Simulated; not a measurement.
A sound run on HfCo (Pm-3m), parallel moments (DFT, PBE, PAW with the program's default frozen-core files, scalar-relativistic):

```yaml
crystal:
  lattice:
    - [3.164, 0.0, 0.0]
    - [0.0, 3.164, 0.0]
    - [0.0, 0.0, 6.328]
  atoms:
    - { symbol: Hf, position: [0.5, 0.5, 0.25] }
    - { symbol: Hf, position: [0.5, 0.5, 0.75] }
    - { symbol: Co, position: [0.0, 0.0, 0.0], spin: 2.0 }
    - { symbol: Co, position: [0.0, 0.0, 0.5], spin: 2.0 }
magnetization:
  spin_polarized: true
kpoints:
  mp_grid: { grid: [8, 8, 4] }
scf:
  occupations: { method: fermi_dirac, width: 0.05 }
  lower_state_search: "off"
hamiltonian:
  xc: pbe
  pseudopotentials: { kind: paw }
output:
  forces: true
  stress: true
  eigenvalues: true
  populations: true
```

It converged in 21 iterations. Site moments (μB): Hf1 -0.06, Hf2 -0.06, Co3 1.08, Co4 1.08. Cell moment 1.85 μB. Pressure 0.95 GPa.

The input is then changed, output keys apart:

```diff
-  mp_grid: { grid: [8, 8, 4] }
+  mp_grid: { grid: [8, 8, 4], shift: [0.5, 0.5, 0.5] }
-  occupations: { method: fermi_dirac, width: 0.05 }
+  occupations: { method: tetrahedron }
+  mixing: { algorithm: msr1, beta: 0.9, ndim: 2 }
```

Task: How does the run end?

Result: Self-consistency was reached. Free energy -41696.5564 eV against -41696.5763 eV (not comparable, since the functional, the files or the filling changed), cell moment 1.86 μB, pressure 0.60 GPa.
```
Warning: output.forces, output.stress, relax.cell or npt_langevin: where a Kohn–Sham band that disperses or a degenerate level is filled in part under the method tetrahedron, the forces or the stress that this run publishes need not agree with its energy (scf.occupations.method in the input reference, under Limitations); prefer a smearing scheme for the forces or the stress
Engine: dft
Pseudopotentials: kind: paw
Pseudopotential: Hf, paw, valence charge 26, recommended cutoff 420 eV (normal), Hf.paw
Pseudopotential: Co, paw, valence charge 17, recommended cutoff 420 eV (normal), Co.paw
Functional definition: PBE
  parameter kappa = 0.804
  parameter beta = 0.06672455060314922
  exchange = pbe_x(kappa = kappa, mu = beta*pi^2/3)
  correlation = pbe_c(beta = beta)
Crystal: 4 atoms, lattice volume = 63.349 Å³
Basis set: ecut = 420 eV, 1229 PW (Γ), exchange–correlation on 48×48×90 points (8 copies of the dense FFT grid, shifted against one another)
Bands: 54, of which v1, the nominal top of the filled ones, is band 43 counted from 1 (42 counted from 0)
Symmetry: 32 space group operations
Space group: Pm-3m (ITA 221), of the structure as read, at distance tolerance 4.0e-5 Å
[...]
        0.000000       0.000000       0.786643
  P = ⅓ Tr σ = 0.6022 GPa (6.022 kbar)
--- Band table (eV; the first three rows and the last of 40) ---
  k-point 0 ↑: bands = ["-75.0228", "-75.0222", "-41.2738", "-41.2564", "-38.3010", "-38.2958", "-38.2956", "-38.2949", "-38.2949", "-38.2940", "-10.2038", "-9.7832", "-9.7795", "-9.7777", "-9.7464", "-9.7457", "8.7560", "8.7653", "8.7837", "8.7838", "8.7849", "8.7872", "8.7878", "8.7954", "8.7959", "8.7971", "8.7974", "8.8088", "8.8190", "8.8193", "12.6745", "15.7080", "16.5821", "16.5828", "16.9 …
  k-point 1 ↑: bands = ["-75.0226", "-75.0224", "-41.2687", "-41.2615", "-38.2990", "-38.2963", "-38.2955", "-38.2952", "-38.2951", "-38.2950", "-10.0825", "-9.9066", "-9.7717", "-9.7696", "-9.7569", "-9.7556", "8.7671", "8.7706", "8.7783", "8.7840", "8.7864", "8.7872", "8.7873", "8.7879", "8.8006", "8.8007", "8.8010", "8.8055", "8.8109", "8.8112", "13.3000", "14.4075", "16.8166", "16.8594", "17.1 …
  k-point 2 ↑: bands = ["-75.0226", "-75.0221", "-41.2687", "-41.2501", "-38.3017", "-38.2979", "-38.2978", "-38.2954", "-38.2946", "-38.2937", "-10.1853", "-9.9090", "-9.8650", "-9.7710", "-9.7679", "-9.7344", "8.7588", "8.7733", "8.7784", "8.7804", "8.7828", "8.7871", "8.7881", "8.7958", "8.7964", "8.7997", "8.8015", "8.8055", "8.8110", "8.8194", "13.3001", "16.0185", "16.8170", "16.8589", "16.8 …
  k-point 19 ↓: bands = ["-73.7936", "-73.7934", "-41.2509", "-41.2429", "-37.1047", "-37.1046", "-37.1042", "-37.1042", "-37.0987", "-37.0942", "-10.1650", "-10.1629", "-10.1467", "-10.1455", "-10.0160", "-9.8512", "8.7587", "8.7591", "8.7657", "8.7660", "8.7816", "8.7819", "8.7881", "8.7928", "8.7935", "8.7988", "8.7997", "8.8003", "8.8082", "8.8104", "16.6205", "17.3310", "17.4316", "18.1341",  …
--- Löwdin populations: 4 sites ---
  site symbol       q [e]    m [muB]
     0     Hf     26.0282    -0.0700
     1     Hf     26.0282    -0.0700
     2     Co     16.6939     1.0341
     3     Co     16.6939     1.0341
  spilling = 0.006463 (of n_electrons = 86.000000)
```

Time and hardware: of two timed runs behind this (inputs of 4 atoms), the shorter needed 18 s of wall time and the longer 22 s, on 2 threads of Arm Neoverse V1. Launch command: `dft run input.yaml --threads 2 --pin off --max-ram 6144MiB --backend cpu --events-out ev --progress --plain --runs-dir out`. The hosts were shared with other jobs. The program was a development build.
